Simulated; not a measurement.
## MgBr2

Level of theory: DFT, PBE, scalar-relativistic, no spin polarisation; plane waves to 420 eV with PAW datasets, 10×10×6 k-mesh, Gaussian smearing of 0.05 eV; PAW files: the program's generated set soft_2.

```cif
data_structure
_symmetry_space_group_name_H-M 'P-3m1'
_symmetry_Int_Tables_number 164
_cell_length_a 3.8832
_cell_length_b 3.8832
_cell_length_c 7.2750
_cell_angle_alpha 90.000
_cell_angle_beta 90.000
_cell_angle_gamma 120.000
_cell_volume 95.00
loop_
_atom_site_label
_atom_site_type_symbol
_atom_site_symmetry_multiplicity
_atom_site_Wyckoff_symbol
_atom_site_fract_x
_atom_site_fract_y
_atom_site_fract_z
_atom_site_occupancy
Mg1 Mg 1 a 0.00000 0.00000 0.00000 1
Br1 Br 2 d 0.33333 0.66667 0.20716 1
```

The chain of runs began from a cell as deposited in COD, expanded in volume. Of that entry: the entry's cell lengths or inner coordinates differ somewhat from later room-temperature determinations. The relaxation kept the space group but changed the cell's proportions, one axis by 9 % at equal volume, so the results may not describe the measured structure. The database's entry of this formula in the relaxed cell's space group, P-3m1, has axes of 3.810 × 3.810 × 6.260 Å and 26.23 Å³/atom (1963), the relaxed one 3.883 × 3.883 × 7.275 Å and 31.67.

The cell above was scaled in volume, and shape and atoms were relaxed at each volume within its symmetry. Energies are counted from the cell above.

```json
{"V (Å³/atom)": "30.40", "ΔE (meV/atom)": "0.4", "P (GPa)": "0.17", "gap on the mesh (eV)": "4.46"}
{"V (Å³/atom)": "31.03", "ΔE (meV/atom)": "0.1", "P (GPa)": "0.10", "gap on the mesh (eV)": "4.47"}
{"V (Å³/atom)": "31.67", "ΔE (meV/atom)": "0.0", "P (GPa)": "0.00", "gap on the mesh (eV)": "4.47"}
{"V (Å³/atom)": "32.30", "ΔE (meV/atom)": "?", "P (GPa)": "?", "gap on the mesh (eV)": "?"}
{"V (Å³/atom)": "32.93", "ΔE (meV/atom)": "0.2", "P (GPa)": "-0.13", "gap on the mesh (eV)": "4.48"}
```

Task: Fill in the withheld row.

Result: ΔE (meV/atom): 0.1, P (GPa): -0.11, gap on the mesh (eV): 4.47.

Task: Can a bulk modulus be trusted from these points?

Result: No. The energies are smooth (scatter 0.01 meV/atom), but the fit's B0′ of 21.6 is out of the usual range: the curve is too flat or too lopsided over this range, as for soft or weakly bound crystals, and a third-order form can't fix it.

Kohn–Sham gaps of semilocal functionals lie under measured ones, often by a third or more. The structure is built of weakly bound layers, and this functional has no dispersion term, so their spacing and all that hangs on it (volume, the soft elastic constants, low modes, dielectric constants) are poorly given.

Wall times with 3 atoms in the input, where recorded: PBE fixed-volume relaxation (4 runs), 15 to 17 s each; PBE single point, 23 s. They ran on 2 threads of Arm Neoverse V2. Launch command: `dft run input.yaml --threads 2 --pin off --max-ram 2662MiB --backend cpu --events-out ev --progress --plain --runs-dir out`. This isn't a like-for-like benchmark. The hosts were shared with other jobs. The program was a development build.
